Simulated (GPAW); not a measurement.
# HgSe (F-43m) in GPAW: notebook

Aim: see how the results for HgSe move with the level of theory and the settings. Levels: BLYP, GLLB-SC, M06-L, revPBE+D4. Tasks: band structure, equation of state.

Program: GPAW 26.7.0. These are calculated values, not measurements. Logs are shortened: lines on timing, memory, paths and dates and some standing lists are left out, and cuts for length are marked. The log counts tension as positive stress, the text compression.

**Measured values to compare with.**

“The pseudo-binary mercury chalcogenide alloy HgSe0.7S0.3 at high pressure: a mechanism of the zinc blende/cinnabar reconstructive phase transition”, 2002, arxiv:cond-mat/0209548 quotes, for a bulk crystal of HgSe: bulk modulus 51.6 ± 0.2 GPa.

The runs below are set against these values where they give the same quantity.

**1. Starting point**

Symmetry: F-43m, No. 216, cubic system. The conventional cell has a = 6.078 Å, b = 6.078 Å, c = 6.078 Å, α = 90.00°, β = 90.00°, γ = 90.00°. Around Hg (site symmetry -43m) lie 4 Se at 2.63 Å. Se (site symmetry -43m) is surrounded by 4 Hg at 2.63 Å.

**2. Band structure, BLYP, spin-orbit coupling, no magnetisation**

run.py

```python
import numpy as np
from ase.dft.bandgap import bandgap
from ase.io import write
from ase.spacegroup import crystal
from ase.units import GPa
from gpaw import GPAW, PW, setup_paths
from gpaw.spinorbit import soc_eigenstates

setup_paths.insert(0, '.')

# Hg 4a
# Se 4c
atoms = crystal(['Hg', 'Se'],
                basis=[[0.0, 0.0, 0.0],
                       [0.25, 0.25, 0.25]],
                spacegroup=216, setting=1,  # F-43m
                cellpar=[6.078, 6.078, 6.078, 90.0, 90.0, 90.0],
                primitive_cell=True)

calc = GPAW(mode=PW(600),
            xc='BLYP',
            kpts={'size': (6, 6, 6), 'gamma': True},
            occupations={'name': 'fermi-dirac', 'width': 0.05},
            nbands=18,
            convergence={'density': 1e-05, 'energy': 1e-05},
            eigensolver='davidson',
            maxiter=150,
            txt='gpaw.txt')
atoms.calc = calc
energy = atoms.get_potential_energy()
forces = atoms.get_forces()
stress = atoms.get_stress()
calc.write('gs.gpw')
write('result.traj', atoms)
print(f'Energy: {energy:.6f} eV')
print('Forces (eV/A):')
print(forces.round(4))
print('Stress (GPa):', (stress / GPa).round(3))
print('Fermi level:', round(calc.get_fermi_level(), 4), 'eV')
print(f'Gap: {bandgap(calc)[0]:.4f} eV, direct: {bandgap(calc, direct=True)[0]:.4f} eV')

path = atoms.cell.bandpath('GXWKGLUWLK,UX', npoints=60, eps=1e-4)
bs_calc = calc.fixed_density(kpts=path, symmetry='off', nbands=30,
                             convergence={'bands': 'CBM+6.0', 'eigenstates': 1e-6}, txt='bands.txt')
bs = bs_calc.band_structure()
bs.write('bs.json')
print(f'Gap on the path: {bandgap(bs_calc)[0]:.4f} eV')

soc = soc_eigenstates(bs_calc, theta=0, phi=0)
np.savetxt('soc_bands.dat', soc.eigenvalues(), fmt='%.4f')
mesh = soc_eigenstates('gs.gpw', theta=0, phi=0)
np.savetxt('soc_mesh.dat', mesh.eigenvalues(), fmt='%.4f')
print('Fermi level with spin-orbit coupling:', round(mesh.fermi_level, 4), 'eV')
```

Potentials or basis: PAW data sets generated in the run's folder for this functional, pw.

Command:

```
gpaw-setup -f BLYP Hg Se
OMP_NUM_THREADS=1 python run.py
```

gpaw.txt:

```text
__  _  _
 | _ |_)|_||  |
 |__||  | ||/\| - 26.7.0

Input parameters:
  mode=PW(ecut=600.0),
  convergence={'density': 1e-05, 'energy': 1e-05},
  eigensolver=Davidson(niter=2),
  kpts=MonkhorstPack(size=(6, 6, 6), gamma=True),
  maxiter=150,
  nbands=18,
  occupations=Occupations(name='fermi-dirac', width=0.05),
  xc=XC(name='BLYP')

Diagonalizing LCAO Hamiltonian
Converting LCAO to pw mode

            Se

       Hg

Atoms  # Å, Bohr magnetons
|   | symbol |        x |        y |        z |    initial magnetic moments |
|---|--------|----------|----------|----------|-----------------------------|
| 0 |     Hg | 0.000000 | 0.000000 | 0.000000 | ( 0.0000,  0.0000,  0.0000) |
| 1 |     Se | 1.519500 | 1.519500 | 1.519500 | ( 0.0000,  0.0000,  0.0000) |

Unit cell  # Å
| periodic |        x |        y |        z |  lengths |    angles |
|----------|----------|----------|----------|----------|-----------|
|      yes | 0.000000 | 3.039000 | 3.039000 | 4.297795 | 60.000000 |
|      yes | 3.039000 | 0.000000 | 3.039000 | 4.297795 | 60.000000 |
|      yes | 3.039000 | 3.039000 | 0.000000 | 4.297795 | 60.000000 |

Number of symmetries: 24
Symmetry operations  # r_c * U_cc + t_c -> r_c
|    | kind |            matrix            |
|----|------|------------------------------|
|  0 |  E   |  1, 0, 0,  0, 1, 0,  0, 0, 1 |
|  1 |  σ   |  1, 0, 0,  0, 0, 1,  0, 1, 0 |
|  2 |  σ   |  1, 0,-1,  0, 1,-1,  0, 0,-1 |
|  3 |  C3  |  1, 0,-1,  0, 0,-1,  0, 1,-1 |
|  4 |  C3  |  1,-1, 0,  0,-1, 1,  0,-1, 0 |
|  5 |  σ   |  1,-1, 0,  0,-1, 0,  0,-1, 1 |
|  6 |  σ   |  0, 1, 0,  1, 0, 0,  0, 0, 1 |
|  7 |  C3  |  0, 1, 0,  0, 0, 1,  1, 0, 0 |
|  8 |  C2  |  0, 1,-1,  1, 0,-1,  0, 0,-1 |
|  9 |  S4  |  0, 1,-1,  0, 0,-1,  1, 0,-1 |
| 10 |  C3  |  0, 0, 1,  1, 0, 0,  0, 1, 0 |
| 11 |  σ   |  0, 0, 1,  0, 1, 0,  1, 0, 0 |
| 12 |  S4  |  0, 0,-1,  1, 0,-1,  0, 1,-1 |
| 13 |  C3  |  0, 0,-1,  0, 1,-1,  1, 0,-1 |
| 14 |  S4  |  0,-1, 1,  1,-1, 0,  0,-1, 0 |
| 15 |  C2  |  0,-1, 1,  0,-1, 0,  1,-1, 0 |
| 16 |  C3  |  0,-1, 0,  1,-1, 0,  0,-1, 1 |
| 17 |  S4  |  0,-1, 0,  0,-1, 1,  1,-1, 0 |
| 18 |  S4  | -1, 1, 0, -1, 0, 1, -1, 0, 0 |
| 19 |  C3  | -1, 1, 0, -1, 0, 0, -1, 0, 1 |
| 20 |  C3  | -1, 0, 1, -1, 1, 0, -1, 0, 0 |
| 21 |  S4  | -1, 0, 1, -1, 0, 0, -1, 1, 0 |
| 22 |  σ   | -1, 0, 0, -1, 1, 0, -1, 0, 1 |
| 23 |  C2  | -1, 0, 0, -1, 0, 1, -1, 1, 0 |

BZ-sampling:
  Number of BZ points: 216
  Number of IBZ points: 16

  Monkhorst-Pack size: [6, 6, 6]
  Monkhorst-Pack shift: [0.08333333333333333, 0.08333333333333333, 0.08333333333333333]

K-points  # in reciprocal-cell coordinates
|     |                                coordinates |     weight |
|-----|--------------------------------------------|------------|
|   0 | (  0.00000000,   0.00000000,   0.00000000) | 0.00462963 |
|   1 | (  0.16666667,   0.16666667,   0.00000000) | 0.02777778 |
|   2 | (  0.16666667,   0.16666667,   0.16666667) | 0.03703704 |
|   3 | (  0.33333333,   0.16666667,   0.16666667) | 0.05555556 |
|   4 | (  0.33333333,   0.33333333,  -0.33333333) | 0.05555556 |
|   5 | (  0.33333333,   0.33333333,   0.00000000) | 0.02777778 |
|   6 | (  0.33333333,   0.33333333,   0.16666667) | 0.11111111 |
|   7 | (  0.33333333,   0.33333333,   0.33333333) | 0.03703704 |
|   8 | (  0.50000000,   0.33333333,  -0.33333333) | 0.11111111 |
|   9 | (  0.50000000,   0.33333333,  -0.16666667) | 0.05555556 |
| ... |                                            |            |
|  15 | (  0.50000000,   0.50000000,   0.50000000) | 0.01851852 |

Plane wave coefficients: 1895
Cutoff: 600.0 eV

Spin-components: 1 (collinear spins)
Bands:           18
Projectors:      11
Spin-degeneracy: 2
Datatype:        complex128

Parallelization:
  kpt:    1
  domain: 1
  band:   1

Density:
  Valence electrons: 24.0
  Components: 1
  Grid points: [25 25 25]
  Charge: 0.0  # |e|

Potential:
  Grid points: [25 25 25]

species:
  Hg:
    name:    Mercury
    Z:       80.0
    valence: 18
    core:    62
    charge:  0.0  # [|e|]
    compensation charges:
      type: gauss
      rc: 0.41  # [Å]
      lmax: 2
    cutoffs:
      filter: 2.17  # [Å]
      core: 2.06  # [Å]
    projectors
    | kind |    occ | energy [eV] | rcut [Å] |
    |------|--------|-------------|----------|
    |   6s |  2.000 |      -6.756 |    1.307 |
    |   5p |  6.000 |     -66.439 |    1.291 |
    |   6p |  0.000 |      -1.094 |    1.291 |
    |   5d | 10.000 |      -9.734 |    1.302 |
    |    s |        |      20.455 |    1.307 |
    |    d |        |      17.477 |    1.302 |

    Using partial waves for Hg as LCAO basis

  Se:
    name:    Selenium
    Z:       34.0
    valence: 6
    core:    28
    charge:  0.0  # [|e|]
    compensation charges:
      type: gauss
      rc: 0.27  # [Å]
      lmax: 2
    cutoffs:
      filter: 1.77  # [Å]
      core: 2.67  # [Å]
    projectors
    | kind |    occ | energy [eV] | rcut [Å] |
    |------|--------|-------------|----------|
    |   4s |  2.000 |     -17.183 |    0.847 |
    |   4p |  4.000 |      -6.370 |    1.005 |
    |    s |        |      10.028 |    0.847 |
    |    p |        |      20.842 |    1.005 |
    |    d |        |       0.000 |    0.847 |

    Using partial waves for Se as LCAO basis

Reference energy: -599298.790070  # eV

eigensolver:
  Davidson
  Converge bands: occupied
  niter=2

density mixing:
  MSR1-Mixer
  Pratt-step length: 0.05
  Maximum mixing coefficient: 0.75
  Old densities: 10
  SVD Regularization: 0.005
  Good broyden scale: 1.0
  Trust region scale: 1.0
  Backstep threshold: 4.0
  History deletion threshold: 6.0
  Fourier metric: weight=20.0, sigma=0.015

occupation numbers:
  Fermi-Dirac:
    width: 0.0500  # eV

poisson solver:
  ecut: 4800.0  # eV

xc functional:
  name: BLYP with 2 nearest neighbor stencil

convergence criteria:
- Maximum integral of absolute [dens]ity change: 1e-05 electrons / valence electron
- Maximum [total energy] change in last 3 cyles: 1e-05 eV / valence electron
- Maximum integral of absolute [eigenst]ate change: 4e-08 eV^2 / valence electron
maximum number of iterations: 150

SCF iterations
|iter     | |      energy | eigst |  dens |
|---------|-|-------------|-------|-------|
|iter:   1| |   -3.921202 | -0.16 |       |
|iter:   2| |   -3.872379 | -1.23 | -1.35 |
|iter:   3| |   -3.729979 | -1.53 | -1.39 |
|iter:   4| |   -3.730798 | -2.39 | -1.92 |
|iter:   5| |   -3.735269 | -3.00 | -2.28 |
|iter:   6| |   -3.735809 | -3.72 | -3.03 |
|iter:   7| |   -3.735858 | -4.61 | -3.61 |
|iter:   8| |   -3.735860c| -5.49 | -4.42 |
|iter:   9| |   -3.735861c| -6.12 | -4.89 |
|iter:  10| |   -3.735861c| -6.99 | -5.41c|
|iter:  11| |   -3.735861c| -7.56c| -5.93c|

Converged in 11 steps
Energy contributions relative to reference atoms: (reference = -599298.790070)

Energy contributions:
  Kinetic:          43.249933
  Coulomb:         -36.529544
  Zero:             -2.263800
  External:          0.000000
  Xc:               -8.191950
  Entropy:          -0.001000
  Spinorbit:         0.000000
  ----------------------------
  Free energy:      -3.736361
  Extrapolated:     -3.735861

dipole moment: (-24.335862, -24.335862, -24.335862)  # |e|*Ang

Fermi level: 4.891
Eigenvalues  # (at kpt = [0.000, 0.000, 0.000])
| band index |      eig [eV] | occ [0-2] |
|------------|---------------|-----------|
|          0 |       -58.211 |     2.000 |
|        ... |               |           |
|          5 |        -2.437 |     2.000 |
|          6 |        -2.437 |     2.000 |
|          7 |        -1.726 |     2.000 |
|          8 |        -1.726 |     2.000 |
|          9 |         3.951 |     2.000 |
|         10 |         4.853 |     1.359 |
|         11 |         4.853 |     1.359 |
|         12 |         4.853 |     1.359 |
|         13 |        10.401 |     0.000 |
|         14 |        10.401 |     0.000 |
|         15 |        10.401 |     0.000 |
|         16 |        13.628 |     0.000 |
|         17 |        16.698 |     0.000 |

No gap
No difference between direct/indirect transitions

Forces  # eV/Ang
|        x |        y |        z |
|----------|----------|----------|
| -0.00000 | -0.00000 | -0.00000 |  # Hg   0
|  0.00000 | -0.00000 | -0.00000 |  # Se   1

Stress tensor  # eV/Ang^3
|         x |         y |         z |
|-----------|-----------|-----------|
| -0.053894 | -0.000000 |  0.000000 |
| -0.000000 | -0.053894 |  0.000000 |
|  0.000000 |  0.000000 | -0.053894 |

# Writing to gs.gpw (mode='')
```

It took 50 s on 1 thread of Arm Neoverse V1, shared host; peak memory 0.27 GiB.

Results:

* Free energy: -3.7364 eV
* Pressure: 8.6 GPa
* Band gap along the path: none (metal or under the smearing width)

Levels at the corners of the path, in eV from the Fermi level:
```csv
point,band 22,band 23,band 24,band 25,band 26,band 27
Γ,-0.27,-0.01,-0.01,-0.01,-0.01,4.43
X,-2.42,-2.37,-2.37,2.75,2.75,2.99
W,-2.65,-2.55,-2.41,3.43,3.64,5.03
K,-2.85,-2.01,-1.92,2.83,2.92,4.43
Γ,-0.27,-0.01,-0.01,-0.01,-0.01,4.43
L,-1.18,-0.95,-0.95,1.05,1.05,5.85
U,-2.85,-2.01,-1.92,2.83,2.92,4.43
W,-2.65,-2.55,-2.41,3.43,3.64,5.03
L,-1.18,-0.95,-0.95,1.05,1.05,5.85
K,-2.85,-2.01,-1.92,2.83,2.92,4.43
U,-2.85,-2.01,-1.92,2.83,2.92,4.43
X,-2.42,-2.37,-2.37,2.75,2.75,2.99
```

Caveat: spin-orbit coupling was added after a scalar SCF, so levels and gaps hold it while energy, forces, pressure and moments don't; this program's spin-orbit splittings come out too wide for heavy elements.

(Part 1 of 2 ends here.)
